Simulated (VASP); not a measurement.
# MgTe (Fm-3m) in VASP: notebook

Runs on MgTe. Level: PBE. Tasks: single point.

Program: VASP 6.6.1. These are calculated values, not measurements. Logs are shortened: lines on timing, memory, paths and dates and some standing lists are left out, and cuts for length are marked.

## Step 1: The structure

Symmetry: Fm-3m, No. 225, cubic system. Conventional cell: a = 5.945 Å, b = 5.945 Å, c = 5.945 Å, α = 90.00°, β = 90.00°, γ = 90.00°. Around Mg (site symmetry m-3m) lie 6 Te at 2.97 Å. Around Te (site symmetry m-3m) lie 6 Mg at 2.97 Å.

The cell comes from a database or a generator and needn't be the stable form of this composition.

## Step 2: Single point, PBE (Te replaced by Se, lengths x 0.961, strained and moved within the space group)

Contents of INCAR:

```
SYSTEM = MgSe
PREC = Accurate
ENCUT = 520
EDIFF = 1E-6
ISMEAR = 0
SIGMA = 0.1
LREAL = .False.
LASPH = .True.
NELM = 100
ALGO = Normal
ISIF = 2
LWAVE = .False.
LCHARG = .True.
GGA = PE
LELF = .True.
LVHAR = .True.
NBANDS = 11
```

Contents of KPOINTS:

```
regular mesh
0
Gamma
  6 6 6
  0 0 0
```

Contents of POSCAR:

```
MgSe
1.0
    0.0000000000      2.8397050044      2.8397050044
    2.8397050044      0.0000000000      2.8397050044
    2.8397050044      2.8397050044      0.0000000000
Mg Se
1 1
Direct
    0.0000000000      0.0000000000      0.0000000000
    0.5000000000      0.5000000000      0.5000000000
```

Potentials or basis: VASP PAW PBE potentials, release 64 (Mg, Se).

On the command line:

```bash
$ cat potpaw_PBE.64/Mg/POTCAR potpaw_PBE.64/Se/POTCAR > POTCAR
$ mpirun -np 1 vasp_std > vasp.out
```

OUTCAR:

```text
SYSTEM = MgSe
   PREC = Accurate
   ENCUT = 520
   EDIFF = 1E-6
   ISMEAR = 0
   LREAL = .False.
   LASPH = .True.
   NELM = 100
   ISIF = 2
   GGA = PE

 ion  position               nearest neighbor table
   1  0.000  0.000  0.000-   2 2.84   2 2.84   2 2.84   2 2.84   2 2.84   2 2.84
   2  0.500  0.500  0.500-   1 2.84   1 2.84   1 2.84   1 2.84   1 2.84   1 2.84

  LATTYP: Found a face centered cubic cell.
 ALAT       =     5.6794100088

  Lattice vectors:

 A1 = (   0.0000000000,   2.8397050044,   2.8397050044)
 A2 = (   2.8397050044,   0.0000000000,   2.8397050044)
 A3 = (   2.8397050044,   2.8397050044,   0.0000000000)

Analysis of symmetry for initial positions (statically):
=====================================================================
 Subroutine PRICEL returns:
 Original cell was already a primitive cell.

 Routine SETGRP: Setting up the symmetry group for a
 face centered cubic supercell.

 Subroutine GETGRP returns: Found 48 space group operations
 (whereof 48 operations were pure point group operations)
 out of a pool of 48 trial point group operations.

The static configuration has the point symmetry O_h .

Analysis of symmetry for dynamics (positions and initial velocities):
=====================================================================
 Subroutine PRICEL returns:
 Original cell was already a primitive cell.

 Routine SETGRP: Setting up the symmetry group for a
 face centered cubic supercell.

 Subroutine GETGRP returns: Found 48 space group operations
 (whereof 48 operations were pure point group operations)
 out of a pool of 48 trial point group operations.

The dynamic configuration has the point symmetry O_h .

 Subroutine INISYM returns: Found 48 space group operations
 (whereof 48 operations are pure point group operations),
 and found     1 'primitive' translations

----------------------------------------------------------------------------------------

                                     Primitive cell

  volume of cell :      45.7983

  direct lattice vectors                    reciprocal lattice vectors
     0.000000000  2.839705004  2.839705004    -0.176074627  0.176074627  0.176074627
     2.839705004  0.000000000  2.839705004     0.176074627 -0.176074627  0.176074627
     2.839705004  2.839705004  0.000000000     0.176074627  0.176074627 -0.176074627

  length of vectors
     4.015949330  4.015949330  4.015949330     0.304970200  0.304970200  0.304970200

  position of ions in fractional coordinates (direct lattice)
     0.000000000  0.000000000  0.000000000
     0.500000000  0.500000000  0.500000000

  ion indices of the primitive-cell ions
   primitive index   ion index
                 1           1
                 2           2

----------------------------------------------------------------------------------------

 KPOINTS: regular mesh

Automatic generation of k-mesh.
 Grid dimensions read from file:
 generate k-points for:    6    6    6

 Generating k-lattice:

  Cartesian coordinates                     Fractional coordinates (reciprocal lattice)
    -0.029345771  0.029345771  0.029345771     0.166666667  0.000000000  0.000000000
     0.029345771 -0.029345771  0.029345771     0.000000000  0.166666667  0.000000000
     0.029345771  0.029345771 -0.029345771     0.000000000  0.000000000  0.166666667

  Length of vectors
     0.050828367  0.050828367  0.050828367

  Shift w.r.t. Gamma in fractional coordinates (k-lattice)
     0.000000000  0.000000000  0.000000000

 Subroutine IBZKPT returns following result:
 ===========================================

 Found     16 irreducible k-points:

 Following reciprocal coordinates:
            Coordinates               Weight
  0.000000  0.000000  0.000000      1.000000
  0.166667  0.000000  0.000000      8.000000
  0.333333  0.000000  0.000000      8.000000
  0.500000  0.000000  0.000000      4.000000
  0.166667  0.166667  0.000000      6.000000
  0.333333  0.166667  0.000000     24.000000
[... 8 lines left out ...]
 -0.333333  0.333333  0.166667     24.000000
 -0.333333  0.500000  0.166667     12.000000
   k-points           NKPTS =     16   k-points in BZ     NKDIM =     16   number of bands    NBANDS=     11
   number of dos      NEDOS =    301   number of ions     NIONS =      2
   total plane-waves  NPLWV =  27000
   dimension x,y,z NGX =    30 NGY =   30 NGZ =   30
   dimension x,y,z NGXF=    60 NGYF=   60 NGZF=   60
   ions per type =               1   1
   NGX,Y,Z   is equivalent  to a cutoff of  12.42, 12.42, 12.42 a.u.
   NGXF,Y,Z  is equivalent  to a cutoff of  24.84, 24.84, 24.84 a.u.
 SYSTEM =  MgSe
   PREC   = accura    normal or accurate (medium, high low for compatibility)
   ISTART =      0    job   : 0-new  1-cont  2-samecut
   ICHARG =      2    charge: 1-file 2-atom 10-const
   ISPIN  =      1    spin polarized calculation?
   LNONCOLLINEAR =      F non collinear calculations
   LSORBIT =      F    spin-orbit coupling
   LASPH  =      T    aspherical Exc in radial PAW
   ENCUT  =  520.0 eV  38.22 Ry    6.18 a.u.   7.47  7.47  7.47*2*pi/ulx,y,z
   NELM   =    100;   NELMIN=  2; NELMDL= -5     # of ELM steps
   EDIFF  = 0.1E-05   stopping-criterion for ELM
   LREAL  =      F    real-space projection
   EDIFFG = 0.1E-04   stopping-criterion for IOM
   NSW    =      0    number of steps for IOM
   IBRION =     -1    ionic relax: 0-MD 1-quasi-New 2-CG
   NFREE  =      0    steps in history (QN), initial steepest desc. (CG)
   ISIF   =      2    stress and relaxation
   ISYM   =      2    0-nonsym 1-usesym 2-fastsym
   POTIM  = 0.5000    time-step for ionic-motion
   TEBEG  =    0.0;   TEEND  =   0.0 temperature during run
   PSTRESS=    0.0 pullay stress
   NELECT =       8.0000    total number of electrons
   NUPDOWN=      -1.0000    fix difference up-down
   EMIN   =  10.00;   EMAX   =-10.00  energy-range for DOS
   EFERMI =   0.00;   METHOD = LEGACY
   ISMEAR =     0;   SIGMA  =   0.10  broadening in eV -4-tet -1-fermi 0-gaus
   EFERMI_NEDOS =   21; number of points for ismear=-14 and -15
   IALGO  =     38    algorithm
   IMIX   =      4    mixing-type and parameters
     AMIX     =   0.40;   BMIX     =  1.00
     AMIX_MAG =   1.60;   BMIX_MAG =  1.00
  volume/ion in A,a.u.               =      22.90       154.53
  Fermi-wavevector in a.u.,A,eV,Ry     =   0.915142  1.729367 11.394662  0.837484
  Thomas-Fermi vector in A             =   2.039849
   LORBIT       =      0    0 simple, 1 ext, 2 COOP (PROOUT), +10 PAW based schemes
   GGA     = PE    functional components
   LHFCALC =     F    Hartree Fock is set to
   AEXX    =    0.0000 exact exchange contribution
   IVDW    =     0    specifies the selected vdW correction
   LEPSILON=     F    determine dielectric tensor
   LRPA    =     F    only Hartree local field effects (RPA)
 non-spin polarized calculation
 Gauss-broadening in eV      SIGMA  =   0.10
  energy-cutoff  :      520.00
  volume of cell :       45.80
 maximum number of plane-waves:      1258
 NGX is ok and might be reduce to    30
   NGX = 15   NGY = 15   NGZ = 15

 number of electron       8.0000001 magnetization

 Free energy of the ion-electron system (eV)
  ---------------------------------------------------
  ext. energy  EPLUGINS =         0.00000000
  ---------------------------------------------------
  free energy    TOTEN  =        -7.42087612 eV

  energy without entropy =       -7.42087612  energy(sigma->0) =       -7.42087612

 E-fermi :   2.7350     XC(G=0):  -9.0007

 val. band max:        2.2574231305   @ k =   0.0000   0.0000   0.0000
 cond. band min:       3.8438202362   @ k =   0.5000   0.5000   0.0000
 fundamental gap:      1.5863971057
 Fermi energy:         2.7349702863

 k-point     1 :       0.0000    0.0000    0.0000
  band No.  band energies     occupation
      1     -10.0652      2.00000
      2       2.2574      2.00000
      3       2.2574      2.00000
      4       2.2574      2.00000
      5       4.0937      0.00000
      6       9.6871      0.00000
      7       9.6871      0.00000
      8       9.6871      0.00000
      9      11.9919      0.00000
     10      11.9919      0.00000
     11      12.6724      0.00000

 k-point     2 :       0.1667    0.0000    0.0000
  band No.  band energies     occupation
      1      -9.8822      2.00000
      2       0.5731      2.00000
      3       2.1283      2.00000
      4       2.1283      2.00000
      5       5.4806      0.00000
      6       9.2088      0.00000
      7       9.7036      0.00000
      8       9.7036      0.00000
      9      10.9087      0.00000
     10      10.9087      0.00000
     11      12.0680      0.00000

 k-point     3 :       0.3333    0.0000    0.0000
  band No.  band energies     occupation
      1      -9.4611      2.00000
      2      -1.2965      2.00000
      3       1.9029      2.00000
      4       1.9029      2.00000
      5       6.0069      0.00000
      6       8.6171      0.00000
      7       8.6171      0.00000
      8       9.8089      0.00000
      9      11.7654      0.00000
     10      12.7015      0.00000
     11      12.7015      0.00000

 k-point     4 :       0.5000    0.0000    0.0000
  band No.  band energies     occupation
      1      -9.2121      2.00000
      2      -2.0646      2.00000
      3       1.8032      2.00000
      4       1.8032      2.00000
      5       5.9271      0.00000
      6       8.1865      0.00000
      7       8.1865      0.00000
      8       9.8865      0.00000
      9      12.9445      0.00000
     10      15.5214      0.00000
     11      15.5214      0.00000

 k-point     5 :       0.1667    0.1667    0.0000
  band No.  band energies     occupation
      1      -9.8229      2.00000
      2       0.6314      2.00000
      3       1.7871      2.00000
      4       1.7871      2.00000
      5       5.9716      0.00000
      6       8.3663      0.00000
      7       8.8520      0.00000
      8      10.5537      0.00000
      9      10.5537      0.00000
     10      12.4103      0.00000
     11      13.6320      0.00000
[... 99 lines left out ...]
 k-point    13 :       0.5000    0.5000    0.0000
  band No.  band energies     occupation
      1      -8.9715      2.00000
      2      -1.3826      2.00000
      3       0.7506      2.00000
      4       0.7506      2.00000
      5       3.8438      0.00000
      6       6.5341      0.00000
      7      12.8424      0.00000
      8      13.3279      0.00000
      9      13.3279      0.00000
     10      14.3995      0.00000
     11      17.1273      0.00000

 k-point    14 :       0.5000    0.3333    0.1667
  band No.  band energies     occupation
      1      -9.1832      2.00000
      2      -1.1134      2.00000
      3       0.3474      2.00000
      4       1.1738      2.00000
      5       6.2575      0.00000
      6       8.3846      0.00000
      7       8.4521      0.00000
      8      10.7008      0.00000
      9      12.4919      0.00000
     10      14.9510      0.00000
     11      15.7693      0.00000

 k-point    15 :      -0.3333    0.3333    0.1667
  band No.  band energies     occupation
      1      -9.0179      2.00000
      2      -1.2426      2.00000
      3      -0.1090      2.00000
      4       0.8340      2.00000
      5       6.4229      0.00000
      6       7.9575      0.00000
      7      10.1236      0.00000
      8      10.1798      0.00000
      9      12.6917      0.00000
     10      13.8141      0.00000
     11      16.8345      0.00000

 k-point    16 :      -0.3333    0.5000    0.1667
  band No.  band energies     occupation
      1      -8.9538      2.00000
      2      -0.9981      2.00000
      3       0.0054      2.00000
      4       0.1837      2.00000
      5       5.4765      0.00000
      6       8.1090      0.00000
      7       9.8752      0.00000
      8      11.1948      0.00000
      9      13.7480      0.00000
     10      15.1636      0.00000
     11      15.9100      0.00000

------------------------ aborting loop because EDIFF is reached ----------------------------------------

  FORCE on cell =-STRESS in cart. coord.  units (eV):
  Direction    XX          YY          ZZ          XY          YZ          ZX
  --------------------------------------------------------------------------------------
  -------------------------------------------------------------------------------------
  Total       -1.3442508     -1.3442508     -1.3442508     -0.0000000      0.0000000     -0.0000000
  in kB      -47.0263431    -47.0263431    -47.0263431     -0.0000000      0.0000000     -0.0000000
  external PRESSURE =     -47.0263431 kB  Pullay stress =       0.0000000 kB

 VOLUME and BASIS-vectors are now :
 -----------------------------------------------------------------------------
  energy-cutoff  :      520.00
  volume of cell :       45.80
      direct lattice vectors                 reciprocal lattice vectors
     0.000000000  2.839705004  2.839705004    -0.176074627  0.176074627  0.176074627
     2.839705004  0.000000000  2.839705004     0.176074627 -0.176074627  0.176074627
     2.839705004  2.839705004  0.000000000     0.176074627  0.176074627 -0.176074627

 POSITION                                       TOTAL-FORCE (eV/Angst)
 -----------------------------------------------------------------------------------
      0.00000      0.00000      0.00000        -0.000000      0.000000     -0.000000
      2.83971      2.83971      2.83971         0.000000     -0.000000      0.000000
 -----------------------------------------------------------------------------------
    total drift:                               -0.000000     -0.000000      0.000000

  FREE ENERGIE OF THE ION-ELECTRON SYSTEM (eV)
  ---------------------------------------------------
  free  energy   TOTEN  =        -7.4208761180 eV

  energy  without entropy=       -7.4208761180  energy(sigma->0) =       -7.42087612
```

It took 6.6 s on 1 thread of Intel Xeon Platinum 8488C (Sapphire Rapids), shared host; peak memory 0.16 GiB.

Results:

```yaml
Free_energy: -7.4209 eV
Pressure: -4.7 GPa
Band_gap_on_the_k_mesh: 1.59 eV, indirect (least direct gap 1.84 eV)
```

## Step 3: Single point, PBE (strained and moved within a subgroup)

Contents of INCAR:

```
ALGO = Fast ; EDIFF = 1E-6
ENCUT = 520 ; GGA = PE
ISIF = 2 ; ISMEAR = 0
LASPH = True ; LCHARG = False
LREAL = False ; LWAVE = False
NBANDS = 11 ; NELM = 100
PREC = Accurate ; SIGMA = 0.05
```

Contents of KPOINTS:

```
k-points
0
Gamma
  10 10 10
```

Contents of POSCAR:

```
MgTe
1.0
    0.0472908080      3.2483821162      3.0182295543
    2.9907943464      0.0000000000      3.0655203622
    2.9435035385      3.2483821162      0.0472908080
Mg Te
1 1
Direct
    0.0068992685      0.0018256809     -0.0068992685
    0.4931007315      0.4981743191      0.5068992685
```

Potentials or basis: VASP PAW PBE potentials, release 64 (Mg, Te).

On the command line:

```bash
$ cat potpaw_PBE.64/Mg/POTCAR potpaw_PBE.64/Te/POTCAR > POTCAR
$ mpirun -np 1 vasp_std > vasp.out
```

Wall time 82 s (1 thread of Intel Xeon Platinum 8488C (Sapphire Rapids), shared host); peak memory 0.35 GiB.

It converged, with:

* Free energy: -6.1852 eV
* Pressure: -2.5 GPa
* Largest force: 0.087 eV/Å
* Band gap on the k mesh: 0.02 eV, indirect (least direct gap 1.41 eV)

Forces in eV/Å, atoms in the order of the input:
```
Mg   0.065  0.000 -0.058
Te  -0.065  0.000  0.058
```

Stress tensor (GPa, compression positive):
```
-0.81  0.00 -1.00
 0.00 -4.61  0.00
-1.00  0.00 -2.03
```

Levels at points of the mesh, in eV from the valence-band top:
```
           k point  band 1  band 2  band 3  band 4  band 5  band 6  band 7  band 8
(0.00, 0.00, 0.00)  -11.20   -0.58   -0.21    0.00    1.41    5.42    5.85    6.32
(0.50, 0.00, 0.00)  -10.23   -4.59   -0.81   -0.67    2.73    3.92    4.35    5.40
(0.00, 0.50, 0.00)  -10.30   -4.67   -0.82   -0.41    2.77    4.14    4.70    5.63
(0.50, 0.50, 0.00)   -9.94   -3.87   -2.30   -1.45    0.11    3.13    7.88    9.70
(0.50, 0.00, 0.50)  -10.19   -3.83   -1.84   -1.40    0.45    3.29    9.11    9.22
(0.00, 0.50, 0.50)   -9.87   -3.86   -2.29   -1.65    0.02    3.04    8.10    9.73
```

Caveat: spin-orbit coupling is left out, which moves the levels of the heavy elements. A k mesh can miss the band edges.

[end of part 1 of 3]
